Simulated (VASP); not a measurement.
# Ta2C (P-3m1) in VASP: further runs

The runs below take Ta2C through single point, with PBE.

All numbers are computed with VASP 6.6.1; they aren't measurements. Logs are shortened: lines on timing, memory, paths and dates and some standing lists are left out, and cuts for length are marked.

### Step 1. Starting point

The structure is trigonal, space group P-3m1 (No. 164). Conventional cell: a = 3.106 Å, b = 3.106 Å, c = 4.946 Å, α = 90.00°, β = 90.00°, γ = 120.00°. Around Ta (site symmetry 3m) lie 3 C at 2.18 Å. C (site symmetry -3m) has 6 Ta at 2.18 Å as nearest neighbours.

### Step 2. Single point, PBE

INCAR

```
ADDGRID = F ; ALGO = Normal
EDIFF = 1E-6 ; ENCUT = 400
GGA = PE ; ISIF = 2
ISMEAR = 0 ; LASPH = T
LCHARG = F ; LREAL = F
LWAVE = F ; NELM = 100
PREC = Accurate ; SIGMA = 0.05
```

KPOINTS

```
k-points
0
Gamma
  6 6 3
```

POSCAR

```
Ta2C
1.0
    3.1059000000      0.0000000000      0.0000000000
   -1.5529500000      2.6897883016      0.0000000000
    0.0000000000      0.0000000000      4.9464000000
Ta C
2 1
Direct
    0.6666666667      0.3333333333      0.7479900000
    0.3333333333      0.6666666667      0.2520100000
    0.0000000000      0.0000000000      0.0000000000
```

Potentials or basis: VASP PAW PBE potentials, release 64 (Ta_pv, C).

On the command line:

```
$ cat potpaw_PBE.64/Ta_pv/POTCAR potpaw_PBE.64/C/POTCAR > POTCAR
$ mpirun -np 1 vasp_std > vasp.out
```

OUTCAR:

```text
EDIFF = 1E-6
   ENCUT = 400
   GGA = PE
   ISIF = 2
   ISMEAR = 0
   LASPH = T
   LREAL = F
   NELM = 100
   PREC = Accurate

 Found     17 irreducible k-points:

 Following reciprocal coordinates:
            Coordinates               Weight
  0.000000  0.000000  0.000000      1.000000
  0.166667  0.000000  0.000000      6.000000
  0.333333  0.000000  0.000000      6.000000
  0.500000  0.000000  0.000000      3.000000
  0.166667  0.166667  0.000000      6.000000
  0.333333  0.166667  0.000000     12.000000
   k-points           NKPTS =     17   k-points in BZ     NKDIM =     17   number of bands    NBANDS=     17
   number of dos      NEDOS =    301   number of ions     NIONS =      3
   total plane-waves  NPLWV =  12800
   dimension x,y,z NGX =    20 NGY =   20 NGZ =   32
   dimension x,y,z NGXF=    40 NGYF=   40 NGZF=   64
   ions per type =               2   1
   NGX,Y,Z   is equivalent  to a cutoff of  10.71, 10.71, 10.76 a.u.
   NGXF,Y,Z  is equivalent  to a cutoff of  21.41, 21.41, 21.51 a.u.
 SYSTEM =  unknown system
   PREC   = accura    normal or accurate (medium, high low for compatibility)
   ISTART =      0    job   : 0-new  1-cont  2-samecut
   ICHARG =      2    charge: 1-file 2-atom 10-const
   ISPIN  =      1    spin polarized calculation?
   LNONCOLLINEAR =      F non collinear calculations
   LSORBIT =      F    spin-orbit coupling
   LASPH  =      T    aspherical Exc in radial PAW
   ENCUT  =  400.0 eV  29.40 Ry    5.42 a.u.   5.06  5.06  8.07*2*pi/ulx,y,z
   NELM   =    100;   NELMIN=  2; NELMDL= -5     # of ELM steps
   EDIFF  = 0.1E-05   stopping-criterion for ELM
   LREAL  =      F    real-space projection
   EDIFFG = 0.1E-04   stopping-criterion for IOM
   NSW    =      0    number of steps for IOM
   IBRION =     -1    ionic relax: 0-MD 1-quasi-New 2-CG
   NFREE  =      0    steps in history (QN), initial steepest desc. (CG)
   ISIF   =      2    stress and relaxation
   ISYM   =      2    0-nonsym 1-usesym 2-fastsym
   POTIM  = 0.5000    time-step for ionic-motion
   TEBEG  =    0.0;   TEEND  =   0.0 temperature during run
   PSTRESS=    0.0 pullay stress
   NELECT =      26.0000    total number of electrons
   NUPDOWN=      -1.0000    fix difference up-down
   EMIN   =  10.00;   EMAX   =-10.00  energy-range for DOS
   EFERMI =   0.00;   METHOD = LEGACY
   ISMEAR =     0;   SIGMA  =   0.05  broadening in eV -4-tet -1-fermi 0-gaus
   EFERMI_NEDOS =   21; number of points for ismear=-14 and -15
   IALGO  =     38    algorithm
   IMIX   =      4    mixing-type and parameters
     AMIX     =   0.40;   BMIX     =  1.00
     AMIX_MAG =   1.60;   BMIX_MAG =  1.00
  volume/ion in A,a.u.               =      13.77        92.95
  Fermi-wavevector in a.u.,A,eV,Ry     =   1.402817  2.650940 26.774843  1.967895
  Thomas-Fermi vector in A             =   2.525541
   LORBIT       =      0    0 simple, 1 ext, 2 COOP (PROOUT), +10 PAW based schemes
   GGA     = PE    functional components
   LHFCALC =     F    Hartree Fock is set to
   AEXX    =    0.0000 exact exchange contribution
   IVDW    =     0    specifies the selected vdW correction
   LEPSILON=     F    determine dielectric tensor
   LRPA    =     F    only Hartree local field effects (RPA)
 non-spin polarized calculation
 Gauss-broadening in eV      SIGMA  =   0.05
  energy-cutoff  :      400.00
  volume of cell :       41.32
 maximum number of plane-waves:       762
   NGX = 11   NGY = 11   NGZ = 17

 number of electron      26.0000004 magnetization

 Free energy of the ion-electron system (eV)
  ---------------------------------------------------
  ext. energy  EPLUGINS =         0.00000000
  ---------------------------------------------------
  free energy    TOTEN  =       -34.67843556 eV

  energy without entropy =      -34.67803587  energy(sigma->0) =      -34.67823571

 E-fermi :   6.5133     XC(G=0): -12.7664

 val. band max:        6.4510974651   @ k =   0.0000   0.0000   0.3333
 cond. band min:       6.5478815113   @ k =   0.0000   0.0000   0.0000
 fundamental gap:      0.0967840462
 Fermi energy:         6.5133126422

 k-point     1 :       0.0000    0.0000    0.0000
  band No.  band energies     occupation
      1     -28.2963      2.00000
      2     -27.6147      2.00000
      3     -27.6147      2.00000
      4     -27.5043      2.00000
      5     -27.5043      2.00000
      6     -27.4280      2.00000
[... 9 lines left out ...]
     16       7.6932      0.00000
     17       8.9599      0.00000

 k-point     2 :       0.1667    0.0000    0.0000
  band No.  band energies     occupation
      1     -28.2246      2.00000
      2     -27.7673      2.00000
      3     -27.6665      2.00000
      4     -27.6517      2.00000
      5     -27.5210      2.00000
      6     -27.4570      2.00000
[... 9 lines left out ...]
     16       7.8408      0.00000
     17       9.7109      0.00000

 k-point     3 :       0.3333    0.0000    0.0000
  band No.  band energies     occupation
      1     -28.0857      2.00000
      2     -28.0350      2.00000
      3     -27.9250      2.00000
      4     -27.7598      2.00000
      5     -27.5630      2.00000
      6     -27.5462      2.00000
[... 9 lines left out ...]
     16       9.8082      0.00000
     17      10.5361      0.00000

 k-point     4 :       0.5000    0.0000    0.0000
  band No.  band energies     occupation
      1     -28.2207      2.00000
      2     -28.0599      2.00000
      3     -27.9139      2.00000
      4     -27.8037      2.00000
      5     -27.6324      2.00000
      6     -27.5860      2.00000
[... 9 lines left out ...]
     16      11.1744      0.00000
     17      11.5936      0.00000

 k-point     5 :       0.1667    0.1667    0.0000
  band No.  band energies     occupation
      1     -28.1026      2.00000
      2     -27.9193      2.00000
      3     -27.9192      2.00000
      4     -27.7042      2.00000
      5     -27.6010      2.00000
      6     -27.5171      2.00000
[... 9 lines left out ...]
     16       9.6491      0.00000
     17      10.2144      0.00000

 k-point     6 :       0.3333    0.1667    0.0000
  band No.  band energies     occupation
      1     -28.1487      2.00000
      2     -28.0107      2.00000
      3     -27.9149      2.00000
      4     -27.8458      2.00000
      5     -27.6764      2.00000
      6     -27.6297      2.00000
[... 9 lines left out ...]
     16      10.4897      0.00000
     17      11.1405      0.00000

 [... further k-points ...]

------------------------ aborting loop because EDIFF is reached ----------------------------------------

  FORCE on cell =-STRESS in cart. coord.  units (eV):
  Direction    XX          YY          ZZ          XY          YZ          ZX
  --------------------------------------------------------------------------------------
  -------------------------------------------------------------------------------------
  Total        1.1227132      1.1227132      0.6353268      0.0000000      0.0000000      0.0000000
  in kB       43.5295917     43.5295917     24.6327520      0.0000000      0.0000000      0.0000000
  external PRESSURE =      37.2306451 kB  Pullay stress =       0.0000000 kB

 VOLUME and BASIS-vectors are now :
 -----------------------------------------------------------------------------
  energy-cutoff  :      400.00
  volume of cell :       41.32
      direct lattice vectors                 reciprocal lattice vectors
     3.105900000  0.000000000  0.000000000     0.321967868  0.185888235  0.000000000
    -1.552950000  2.689788302  0.000000000     0.000000000  0.371776470  0.000000000
     0.000000000  0.000000000  4.946400000     0.000000000  0.000000000  0.202167233

 POSITION                                       TOTAL-FORCE (eV/Angst)
 -----------------------------------------------------------------------------------
      1.55295      0.89660      3.69986        -0.000000      0.000000     -0.463547
     -0.00000      1.79319      1.24654         0.000000     -0.000000      0.463547
      0.00000      0.00000      0.00000         0.000000      0.000000     -0.000000
 -----------------------------------------------------------------------------------
    total drift:                                0.000000     -0.000000      0.000000

  FREE ENERGIE OF THE ION-ELECTRON SYSTEM (eV)
  ---------------------------------------------------
  free  energy   TOTEN  =       -34.6784355555 eV

  energy  without entropy=      -34.6780358699  energy(sigma->0) =      -34.67823571
```

Run time: 12 s. Hardware: 1 thread of AMD EPYC 7R43 (Zen 3), shared host; peak memory 0.1 GiB.

These settings aren't checked as converged: the numbers below hold their error.

What came out:

```
Free energy            : -34.6784 eV
Largest force          : 0.464 eV/Å
Band gap on the k mesh : none (metal or under the smearing width)
```

Caveat: the k mesh is coarse (spacing up to 0.42 Å⁻¹), so the values aren't converged; the cutoff is under 1.25 times the usual one of these potentials, so pressure, stress and relaxed cells hold a basis-set (Pulay) error.

### Step 3. Single point, PBE

INCAR is that of step 2.

KPOINTS is that of step 2.

POSCAR

```
Ta2C
1.0
    3.1059000000      0.0000000000      0.0000000000
   -1.5529500000      2.6897883016      0.0000000000
    0.0000000000      0.0000000000      4.9464000000
Ta C
2 1
Direct
    0.6659420000      0.3523270000      0.7516750000
    0.3368170000      0.6397360000      0.2413060000
    0.0096560000      0.0175360000      0.0013920000
```

Potentials or basis: VASP PAW PBE potentials, release 64 (Ta_pv, C).

On the command line:

```
$ cat potpaw_PBE.64/Ta_pv/POTCAR potpaw_PBE.64/C/POTCAR > POTCAR
$ mpirun -np 1 vasp_std > vasp.out
```

It took 42 s on 1 thread of AMD EPYC 7R43 (Zen 3), shared host; peak memory 0.11 GiB.

These settings aren't checked as converged: the numbers below hold their error.

What came out:

```yaml
Free_energy: -34.4906 eV
Largest_force: 2.515 eV/Å
Band_gap_on_the_k_mesh: none (metal or under the smearing width)
```

Caveat: the k mesh is coarse (spacing up to 0.42 Å⁻¹), so the values aren't converged; the cutoff is under 1.25 times the usual one of these potentials, so pressure, stress and relaxed cells hold a basis-set (Pulay) error.
